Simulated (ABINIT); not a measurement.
# TaSe2 (R3m) in ABINIT: reference runs, part 2 of 2

ABINIT 10.8.3 (patched build).

### Step 3. Single point, PBE (atoms moved at random, drawn with an rms of 0.05 Å)

The input, run.abi:

```
# Pseudopotentials
pp_dirpath "./"
pseudos "Ta.GGA_PBE-JTH.xml, Se.GGA_PBE-JTH.xml"

# Structure
acell 13.2867433525 13.2867433525 13.2867433525
rprim
     0.2468914443     0.1425428418     0.9585020360
    -0.2468914443     0.1425428418     0.9585020360
     0.0000000000    -0.2850856837     0.9585020360
ntypat 2
znucl 73 34
natom 3
typat 1 2 2
xred
     1.0090540000     1.0121880000     0.9823390000
     0.5763490000     0.5904940000     0.5887060000
     0.7561910000     0.7533650000     0.7349040000
chkprim 0
chksymtnons 0
tolsym 1.0e-6

# Plane-wave basis
ecut 19.0
pawecutdg 38.0

# k points
kptopt 1
ngkpt 9 9 9
nshiftk 1
shiftk 0.0 0.0 0.0

# Exchange and correlation
ixc 11

# Bands and occupations
nband 17
occopt 3
tsmear 0.00183747

# SCF cycle
nstep 100
tolvrs 1.0e-9

# Output
iomode 3
prtwf 0
prtden 0
prteig 0
prtebands 0
enunit 1
```

Potentials or basis: JTH PAW PBE v2.0.

Run with:

```
abinit run.abi > log 2>&1
```

Wall time 24 min (1 thread of Arm Neoverse V1, shared host); peak memory 0.61 GiB.

Results (log left out):

* Free energy: -2128.3932 eV
* Pressure: 2.1 GPa
* Largest force: 0.695 eV/Å
* Band gap on the k mesh: none (metal or under the smearing width)
* Valence electrons inside the program's atomic spheres: Ta 10.50; Se 4.01, 4.03

Forces on the atoms (eV/Å):
```
Ta  -0.059 -0.550 -0.420
Se   0.117  0.390 -0.224
Se  -0.058  0.160  0.644
```

Stress tensor (GPa, compression positive):
```
 1.85  0.03 -0.64
 0.03  0.74 -0.87
-0.64 -0.87  3.71
```

Levels at points of the mesh, in eV from the Fermi level:
```tsv
k point	band 10	band 11	band 12	band 13	band 14	band 15	band 16	band 17
(0.00, 0.00, 0.00)	-1.16	-0.84	-0.49	0.48	2.91	3.26	3.35	3.48
```

### Step 4. Equation of state, PBE

The input, run.abi:

```
# Datasets: one volume each
ndtset 7
getwfk -1
scalecart1 3*0.9795861087
scalecart2 3*0.9864848297
scalecart3 3*0.9932883884
scalecart4 3*1.0000000000
scalecart5 3*1.0066227096
scalecart6 3*1.0131594038
scalecart7 3*1.0196128224

# Pseudopotentials
pp_dirpath "./"
pseudos "Ta.GGA_PBE-JTH.xml, Se.GGA_PBE-JTH.xml"

# Structure
acell 3*1.0 Angstrom
rprim
     1.7359040624     1.0022246777     6.7392678700
    -1.7359040624     1.0022246777     6.7392678700
     0.0000000000    -2.0044493554     6.7392678700
ntypat 2
znucl 73 34
natom 3
typat 1 2 2
xred
     0.9999379300     0.9999379300     0.9999379300
     0.5841710600     0.5841710600     0.5841710600
     0.7488910100     0.7488910100     0.7488910100

# Plane-wave basis
ecut 19.0
pawecutdg 38.0

# k points
kptopt 1
ngkpt 9 9 9
nshiftk 1
shiftk 0.0 0.0 0.0

# Exchange and correlation
ixc 11

# Bands and occupations
nband 17
occopt 3
tsmear 0.05 eV

# SCF cycle
nstep 100
tolvrs 1.0e-9

# Output
iomode 3
prtwf 1
prtden 0
prteig 0
prtebands 0
```

Potentials or basis: JTH PAW PBE v2.0.

Run with:

```
abinit run.abi > log 2>&1
```

run.abo:

```text
.Version 10.8.3 of ABINIT
 DATASET    1 : space group R3 m (#160); Bravais hR (rhombohedral)
================================================================================
 Values of the parameters that define the memory need for DATASET  1.
     intxc =       0    ionmov =       0      iscf =      17    lmnmax =      18
     lnmax =       6     mgfft =      54  mpssoang =       3    mqgrid =    3001
     natom =       3  nloc_mem =       2    nspden =       1   nspinor =       1
    nsppol =       1      nsym =       6    n1xccc =       1    ntypat =       2
    occopt =       3   xclevel =       2
       mpw =        1788          nfft =      157464          nkpt =          85
 PAW method is used; the additional fine FFT grid is defined by:
   mgfftf=        75    nfftf =    421875
================================================================================
================================================================================
[... 71 lines left out ...]
 DATASET    7 : space group R3 m (#160); Bravais hR (rhombohedral)
================================================================================
 Values of the parameters that define the memory need for DATASET  7.
     intxc =       0    ionmov =       0      iscf =      17    lmnmax =      18
     lnmax =       6     mgfft =      54  mpssoang =       3    mqgrid =    3001
     natom =       3  nloc_mem =       2    nspden =       1   nspinor =       1
    nsppol =       1      nsym =       6    n1xccc =       1    ntypat =       2
    occopt =       3   xclevel =       2
       mpw =        2023          nfft =      157464          nkpt =          85
 PAW method is used; the additional fine FFT grid is defined by:
   mgfftf=        80    nfftf =    512000
[... 1533 lines left out ...]
           etotal4    -7.8218128924E+01
           etotal5    -7.8218072057E+01
           etotal6    -7.8217401471E+01
           etotal7    -7.8216177692E+01
            fcart1    -6.3106858727E-19  1.4541012697E-19 -1.7260107761E-04
                       1.9957665933E-19 -1.5839212619E-18 -2.1010857988E-02
                       4.3149192793E-19  1.4385111349E-18  2.1183459066E-02
            fcart2    -4.5064893712E-19 -1.5356398006E-18 -1.4849743903E-04
                       3.0863244710E-19  1.6841387609E-18 -1.4321703535E-02
                       1.4201649002E-19 -1.4849896024E-19  1.4470200974E-02
            fcart3     1.3860570684E-18  6.4157947787E-19 -1.8247548450E-04
                      -2.1247802863E-18 -1.8154414786E-18 -8.1053151124E-03
                       7.3872321788E-19  1.1738620007E-18  8.2877905969E-03
            fcart4     2.8666060862E-19 -3.3426029420E-19 -2.1726342999E-04
[... 52 lines left out ...]
           xangst3     9.4583113114E-17  2.9086999185E-17  2.0080863068E+01
                      -2.9981614511E-17  8.1132738443E-17  1.1731387231E+01
                      -5.8709494597E-17 -2.7128836490E-16  1.5039311315E+01
           xangst4    -3.9263109541E-17  4.5408037840E-17  2.0216548691E+01
                       3.8163463753E-17  1.2086659846E-17  1.1810655766E+01
                       2.6915206818E-16  3.3971606772E-17  1.5140931365E+01
           xangst5     4.8816637152E-17 -3.7198510741E-17  2.0350437022E+01
                       2.2874646378E-16 -1.8364740357E-17  1.1888874309E+01
                       4.9718636150E-17 -3.1196068269E-17  1.5241205357E+01
           xangst6     6.2744732659E-17 -2.0419798364E-17  2.0482586419E+01
                       2.3358600680E-16 -8.3934851306E-18  1.1966076954E+01
                      -6.3564878163E-17 -1.1193226079E-16  1.5340176995E+01
           xangst7     2.4683215563E-16  1.0382757729E-16  2.0613052270E+01
                       5.6131243255E-17  3.4335618575E-17  1.2042296060E+01
                       2.6258840546E-16  5.9680886281E-17  1.5437887763E+01
             xred      9.9993793000E-01  9.9993793000E-01  9.9993793000E-01
                       5.8417106000E-01  5.8417106000E-01  5.8417106000E-01
                       7.4889101000E-01  7.4889101000E-01  7.4889101000E-01
 Calculation completed.
```

It took 34 min on 1 thread of Arm Neoverse V1, shared host; peak memory 0.39 GiB.

Results:

```
Equilibrium volume                        : 23.64 Å³/atom
Bulk modulus at fixed shape and positions : 102 GPa
Pressure derivative of the bulk modulus   : 4.1
```

Energy against volume, from the lowest point:
```tsv
volume (Å³/atom)	energy (meV/atom)
22.043	38.27
22.512	18.18
22.981	5.68
23.449	0.00
23.918	0.52
24.387	6.60
24.856	17.70
```

Caveat: pressures at fixed basis lie under the slope of the energies; the cell was scaled at fixed shape and fractional positions, which overstates the stiffness of a crystal with free parameters, most of all of layers and chains. Spin-orbit coupling is left out, which matters for the levels of Ta.

### Step 5. Summary

```tsv
task	cell	gap on the mesh (eV)	pressure (GPa)	largest force (eV/Å)
single point	as given	none	0.8	0.13
single point	atoms moved at random, drawn with an rms of 0.05 Å	none	2.1	0.69
equation of state	as given	-	-	-
```

Alike in all rows: level PBE; potentials or basis JTH PAW PBE v2.0; no spin polarisation; k mesh 9 × 9 × 9; cutoff (eV) 517; smearing fermi-dirac 0.05 eV.

Caveats: pressures at fixed basis lie under the slope of the energies (some runs); the cell was scaled at fixed shape and fractional positions, which overstates the stiffness of a crystal with free parameters, most of all of layers and chains (some runs).

Total energies depend on the potentials used, so only differences within one code and one set of settings carry meaning.
